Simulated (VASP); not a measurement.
# In3Pd2 (P-3m1) in VASP: further runs, part 2 of 2

VASP 6.6.1.

**3. Single point, PBE**

Contents of run.py:

```python
from ase import Atoms
from ase.calculators.vasp import Vasp
from ase.dft.bandgap import bandgap

atoms = Atoms(
    ['In', 'In', 'In', 'Pd', 'Pd'],
    cell=[[4.5612204187, 0.0, 0.0], [-2.2806102093, 3.9501327548, 0.0], [0.0, 0.0, 5.56368455]],
    scaled_positions=[[0.6666666667, 0.3333333333, 0.35511749], [0.3333333333, 0.6666666667, 0.64488251], [0.0, 0.0, 0.0], [0.6666666667, 0.3333333333, 0.84998087], [0.3333333333, 0.6666666667, 0.15001913]],
    pbc=True,
)
calc = Vasp(
    directory='calc',
    xc='pbe',
    pp='PBE',
    setups='materialsproject',
    prec='Accurate',
    encut=520,
    ediff=1e-06,
    ismear=0,
    sigma=0.02,
    lreal=False,
    lasph=True,
    nelm=60,
    algo='Normal',
    isif=2,
    lwave=False,
    lcharg=True,
    lelf=True,
    lvhar=True,
    kpts=[7, 7, 5],
    gamma=True,
    nbands=38,
)
atoms.calc = calc

print('energy (eV):', atoms.get_potential_energy())
print('free energy (eV):', atoms.get_potential_energy(force_consistent=True))
print('forces (eV/A):')
print(atoms.get_forces())
print('stress (eV/A^3, Voigt):', atoms.get_stress())
print('Fermi level (eV):', calc.get_fermi_level())
gap, top, bottom = bandgap(calc)
print('band gap (eV):', gap, 'from (spin, k, band)', top, 'to', bottom)
```

Potentials or basis: VASP PAW PBE potentials, release 64 (In_d, Pd).

Launch:

```
$ python run.py
```

The log of the run:

```text
energy (eV): -20.3878745
free energy (eV): -20.38810489
forces (eV/A):
[[ 0.          0.          0.02772207]
 [-0.         -0.         -0.02772207]
 [-0.          0.          0.        ]
 [ 0.          0.         -0.01394677]
 [-0.         -0.          0.01394677]]
stress (eV/A^3, Voigt): [-0.02094304 -0.02094304 -0.01378611 -0.          0.         -0.        ]
Fermi level (eV): 9.06925333
band gap (eV): 0.0 from (spin, k, band) (None, None, None) to (None, None, None)
```

OUTCAR:

```text
ENCUT = 520.000000
   EDIFF = 1.00e-06
   GGA = PE
   PREC = Accurate
   ISIF = 2
   ISMEAR = 0
   NELM = 60
   LASPH = .TRUE.
   LREAL = .FALSE.

 ion  position               nearest neighbor table
   1  0.667  0.333  0.355-   4 2.75   4 2.81   5 2.87   5 2.87   5 2.87   2 3.09   2 3.09   2 3.09
                             3 3.29   3 3.29   3 3.29
   2  0.333  0.667  0.645-   5 2.75   5 2.81   4 2.87   4 2.87   4 2.87   1 3.09   1 3.09   1 3.09
                             3 3.29   3 3.29   3 3.29
   3  0.000  0.000  0.000-   4 2.76   5 2.76   5 2.76   4 2.76   4 2.76   5 2.76   1 3.29   2 3.29
                             2 3.29   1 3.29   2 3.29   1 3.29
   4  0.667  0.333  0.850-   1 2.75   3 2.76   3 2.76   3 2.76   1 2.81   2 2.87   2 2.87   2 2.87
                             5 3.12   5 3.12   5 3.12
   5  0.333  0.667  0.150-   2 2.75   3 2.76   3 2.76   3 2.76   2 2.81   1 2.87   1 2.87   1 2.87
                             4 3.12   4 3.12   4 3.12

  LATTYP: Found a hexagonal cell.
 ALAT       =     4.5612204187
 C/A-ratio  =     1.2197798044

  Lattice vectors:

 A1 = (   4.5612204187,   0.0000000000,   0.0000000000)
 A2 = (  -2.2806102093,   3.9501327548,   0.0000000000)
 A3 = (   0.0000000000,   0.0000000000,   5.5636845500)

[... 186 lines left out ...]
 fundamental gap:      0.0330844808
 Fermi energy:         9.0692533339

 k-point     1 :       0.0000    0.0000    0.0000
  band No.  band energies     occupation
      1      -5.8194      2.00000
      2      -5.8194      2.00000
      3      -5.6158      2.00000
      4      -5.6104      2.00000
      5      -5.5846      2.00000
      6      -5.5846      2.00000
[... 973 lines left out ...]
     37      16.2979      0.00000
     38      16.5982      0.00000

 [... further k-points ...]

------------------------ aborting loop because EDIFF is reached ----------------------------------------

  FORCE on cell =-STRESS in cart. coord.  units (eV):
  Direction    XX          YY          ZZ          XY          YZ          ZX
  --------------------------------------------------------------------------------------
  -------------------------------------------------------------------------------------
  Total        2.0993982      2.0993982      1.3819644      0.0000000      0.0000000     -0.0000000
  in kB       33.5544522     33.5544522     22.0877861      0.0000000      0.0000000     -0.0000000
  external PRESSURE =      29.7322302 kB  Pullay stress =       0.0000000 kB

 VOLUME and BASIS-vectors are now :
 -----------------------------------------------------------------------------
  energy-cutoff  :      520.00
  volume of cell :      100.24
      direct lattice vectors                 reciprocal lattice vectors
     4.561220419  0.000000000  0.000000000     0.219239569  0.126578024  0.000000000
    -2.280610209  3.950132755  0.000000000     0.000000000  0.253156049  0.000000000
     0.000000000  0.000000000  5.563684550     0.000000000  0.000000000  0.179737005

 POSITION                                       TOTAL-FORCE (eV/Angst)
 -----------------------------------------------------------------------------------
      2.28061      1.31671      1.97576         0.000000      0.000000      0.027722
     -0.00000      2.63342      3.58792        -0.000000     -0.000000     -0.027722
      0.00000      0.00000      0.00000        -0.000000      0.000000      0.000000
      2.28061      1.31671      4.72903         0.000000      0.000000     -0.013947
     -0.00000      2.63342      0.83466        -0.000000     -0.000000      0.013947
 -----------------------------------------------------------------------------------
    total drift:                                0.000000     -0.000000      0.000000

  FREE ENERGIE OF THE ION-ELECTRON SYSTEM (eV)
  ---------------------------------------------------
  free  energy   TOTEN  =       -20.3881048923 eV

  energy  without entropy=      -20.3876441163  energy(sigma->0) =      -20.38787450
```

INCAR:

```text
ENCUT = 520.000000
SIGMA = 0.020000
EDIFF = 1.00e-06
ALGO = Normal
GGA = PE
PREC = Accurate
ISIF = 2
ISMEAR = 0
NBANDS = 38
NELM = 60
LASPH = .TRUE.
LCHARG = .TRUE.
LELF = .TRUE.
LVHAR = .TRUE.
LWAVE = .FALSE.
LREAL = .FALSE.
```

Wall time 90 s (1 thread of Intel Xeon Platinum 8488C (Sapphire Rapids), shared host); peak memory 0.27 GiB.

What came out:

```
Free energy            : -20.3881 eV
Pressure               : 3.0 GPa
Largest force          : 0.028 eV/Å
Band gap on the k mesh : none (metal or under the smearing width)
```

Forces on the atoms (eV/Å):
```
In   0.000  0.000  0.028
In   0.000  0.000 -0.028
In   0.000  0.000  0.000
Pd   0.000  0.000 -0.014
Pd   0.000  0.000  0.014
```

Levels at points of the mesh, in eV from the Fermi level:
```tsv
k point	band 26	band 27	band 28	band 29	band 30	band 31	band 32	band 33	band 34	band 35
(0.00, 0.00, 0.00)	-2.37	-1.56	-1.46	1.65	1.65	2.47	2.57	3.44	3.44	5.15
```

**4. Electron localisation function, PBE+dDsC**

Contents of INCAR:

```
SYSTEM = In3Pd2
ALGO = Fast ; EDIFF = 1E-6
ENCUT = 250 ; GGA = PE
ISIF = 2 ; ISMEAR = 1
IVDW = 4 ; LASPH = .TRUE.
LCHARG = .TRUE. ; LELF = .TRUE.
LREAL = .FALSE. ; LWAVE = .FALSE.
NELECT = 58.0 ; NELM = 60
PREC = Accurate ; SIGMA = 0.1
```

Contents of KPOINTS:

```
k-points
0
G
  6 6 4
  0 0 0
```

Contents of POSCAR:

```
In3Pd2
1.0
    4.5612204187      0.0000000000      0.0000000000
   -2.2806102093      3.9501327548      0.0000000000
    0.0000000000      0.0000000000      5.5636845500
In Pd
3 2
Direct
    0.6666666667      0.3333333333      0.3551174900
    0.3333333333      0.6666666667      0.6448825100
    0.0000000000      0.0000000000      0.0000000000
    0.6666666667      0.3333333333      0.8499808700
    0.3333333333      0.6666666667      0.1500191300
```

Launch:

```
$ cat potpaw_PBE.64/In_d/POTCAR potpaw_PBE.64/Pd/POTCAR > POTCAR
$ mpirun -np 1 vasp_std > vasp.out
```

Wall time 32 s (1 thread of Intel Xeon Platinum 8488C (Sapphire Rapids), shared host); peak memory 0.15 GiB.

These settings aren't checked as converged (typed here: k = 6 × 6 × 4; ENCUT = 250; NELECT = 58): the numbers below hold their error.

Results:

```yaml
Free_energy: -30.6466 eV
Largest_force: 0.131 eV/Å
Band_gap_on_the_k_mesh: none (metal or under the smearing width)
Hirshfeld_charges: In +0.32, +0.31; Pd +0.03 e
Dispersion_energy_per_atom: -0.289 eV
```

Caveat: the cell is charged against a uniform background, so pressure and absolute levels hang on convention; the cutoff is under 1.25 times the usual one of these potentials, so pressure, stress and relaxed cells hold a basis-set (Pulay) error; pairwise dispersion overbinds metals, which lowers pressure and volume.
